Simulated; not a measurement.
CuO (Tenorite):

```
Cu O
1.0
     2.34185   -1.71130    0.00000
     2.34185    1.71130    0.00000
    -0.85003    0.00000    5.05787
Cu O
2 2
Direct
  0.50000 0.00000 0.50000
  0.00000 0.50000 0.00000
  0.41840 0.58160 0.75000
  0.58160 0.41840 0.25000
```

Base run:

| Quantity | Value |
| --- | --- |
| Program | unnamed code |
| Functional | PBE |
| Potentials or basis | built-in PAW |
| Cutoff | 500 eV |
| Density cutoff | 2000 eV |
| k mesh | 10 × 10 × 5 |
| Occupations | fermi-dirac, width 0.05 eV |
| Spin | no spin polarisation |

Its results: band gap on the k mesh none (metal or under the smearing width); pressure 5.7 GPa; largest force 0.261 eV/Å.

Question: The run is repeated on the same cell with these changes: functional from PBE to r2SCAN. What comes out?

Answer: Band gap on the k mesh none (metal or under the smearing width); pressure -1.3 GPa; largest force 0.285 eV/Å.

Caveats: the run has no spin polarisation; semilocal functionals often make such compounds metallic where correlation or magnetic order opens a gap, which also shifts bond lengths; the PAW data sets come from PBE, with cores solved anew for the run's functional, which leaves a small shift of forces and pressure (some runs).

Not every run made on this cell is shown here.

Wall-clock times with 4 atoms in the input: PBE single point, 1.5 s; r2SCAN band structure, 5.2 s. They ran on 2 threads of AMD EPYC 9R45 (Zen 5). The times give a sense of scale, and aren't a controlled comparison. The hosts were shared, so the times are rough. The program was a development build.
